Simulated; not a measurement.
## Candidate structures of Pb

Method: DFT, r2SCAN, all-electron LAPW, scalar-relativistic.

Each cell is taken as listed (from a database or a relaxation; residual pressures are under 0.6 GPa and forces under 0.08 eV/Å), on meshes of about 0.2 Å⁻¹ spacing; energies are extrapolated to zero smearing, with no zero-point or thermal terms. Other structures, the observed one among them, may be missing from this set and lie lower. No run is spin-polarised.

No spin–orbit coupling, which matters for the heavy atoms here.

**Question.** Order the structures by energy per atom, lowest first, and give the differences.
A.
```cif
data_structure
_symmetry_space_group_name_H-M 'C2/m'
_symmetry_Int_Tables_number 12
_cell_length_a 6.0772
_cell_length_b 3.5006
_cell_length_c 6.4519
_cell_angle_alpha 90.000
_cell_angle_beta 109.140
_cell_angle_gamma 90.000
_cell_volume 129.67
loop_
_atom_site_label
_atom_site_type_symbol
_atom_site_symmetry_multiplicity
_atom_site_Wyckoff_symbol
_atom_site_fract_x
_atom_site_fract_y
_atom_site_fract_z
_atom_site_occupancy
Pb1 Pb 4 i 0.09149 0.00000 0.27371 1
```
(MP-relaxed cell mp-1057273; 11×11×6 mesh on the primitive cell, smearing 0.08 eV, P = -0.2 GPa)
B.
Space group P6_3/mmc (No. 194). a = 3.472 Å, b = 3.472 Å, c = 5.997 Å, α = 90.00°, β = 90.00°, γ = 120.00°
```
atom  site  symmetry       x       y       z
  Pb    2c      -6m2  0.3333  0.6667  0.2500
```
(MP-relaxed cell mp-20745; 14×14×7 mesh on the primitive cell, smearing 0.03 eV, P = -0.1 GPa)
C.
```cif
data_structure
_symmetry_space_group_name_H-M 'Im-3m'
_symmetry_Int_Tables_number 229
_cell_length_a 3.9593
_cell_length_b 3.9593
_cell_length_c 3.9593
_cell_angle_alpha 90.000
_cell_angle_beta 90.000
_cell_angle_gamma 90.000
_cell_volume 62.07
loop_
_atom_site_label
_atom_site_type_symbol
_atom_site_symmetry_multiplicity
_atom_site_Wyckoff_symbol
_atom_site_fract_x
_atom_site_fract_y
_atom_site_fract_z
_atom_site_occupancy
Pb1 Pb 2 a 0.00000 0.00000 0.00000 1
```
(MP-relaxed cell mp-22692; 13×13×13 mesh on the primitive cell, smearing 0.08 eV, P = 0.0 GPa)
D.
```
Pb
1.0
     0.00000    2.49475    2.49475
     2.49475    0.00000    2.49475
     2.49475    2.49475    0.00000
Pb
1
Direct
  0.00000 0.00000 0.00000
```
(MP-relaxed cell mp-20483; 13×13×13 mesh on the primitive cell, smearing 0.05 eV, P = 0.1 GPa)

**Answer.** D (0 meV/atom), B (15 meV/atom), C (35 meV/atom), A (52 meV/atom).

Run times: 4 timed runs behind this took 12 s to 2.8 min of wall time each, on one thread of Arm Neoverse V1 or Arm Neoverse V2 (where recorded). Some hosts were shared, and the program was a development build.
